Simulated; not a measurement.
HCl under strain

The calculation used DFT PBEsol, scalar-relativistic, plane waves, PAW. Settings: 420 eV cutoff, 6×6×4 k-mesh, Gaussian smearing of 0.02 eV, no spin polarisation.

The relaxed crystal:

```
H Cl
1.0
     3.92882    0.00000    0.00000
     0.00000    3.94124    0.00000
     0.00000    0.00000    5.25631
H Cl
2 2
Direct
  0.00000 0.00000 0.71040
  0.50000 0.50000 0.21040
  0.00000 0.00000 0.95760
  0.50000 0.50000 0.45760
```

Deformation: c alone is stretched, the rest of the cell is held and the atoms relax, all within the symmetry that the strain leaves. Energies are extrapolated to zero smearing. Gaps are Kohn–Sham gaps over the whole zone.

```
strain (%)  ΔE (meV/atom) a (Å) b (Å) c (Å) gap (eV)
      -3.0            0.8  3.929  3.941  5.099      5.05
      -2.0            0.4  3.929  3.941  5.151      5.05
      -1.0            0.1  3.929  3.941  5.204      5.06
      +0.0            0.0  3.929  3.941  5.256      5.06
      +1.0            0.0  3.929  3.941  5.309      5.07
      +2.0            0.1  3.929  3.941  5.361      5.07
      +3.0            0.3  3.929  3.941  5.414      5.07
```

Question: What stiffness (1/V) d²E/dε² at zero strain does a cubic fit over all points give?

Answer: A cubic fit gives (1/V) d²E/dε² = 9 GPa at zero strain (the elastic constant along c at held a and b).

Question: How fast does the gap move with strain on either side?

Answer: 2 meV per percent on the compressed side and 5 meV per percent on the stretched side.

Timing: 14 of the runs behind this (inputs of 4 atoms) took 3.9 to 16 s of wall time each (median 13 s), on one thread (processor not recorded). For example: PBEsol single point, 3.9 s; PBEsol relaxation (6 runs), 15 to 16 s each. This isn't a like-for-like benchmark. The program was a development build.
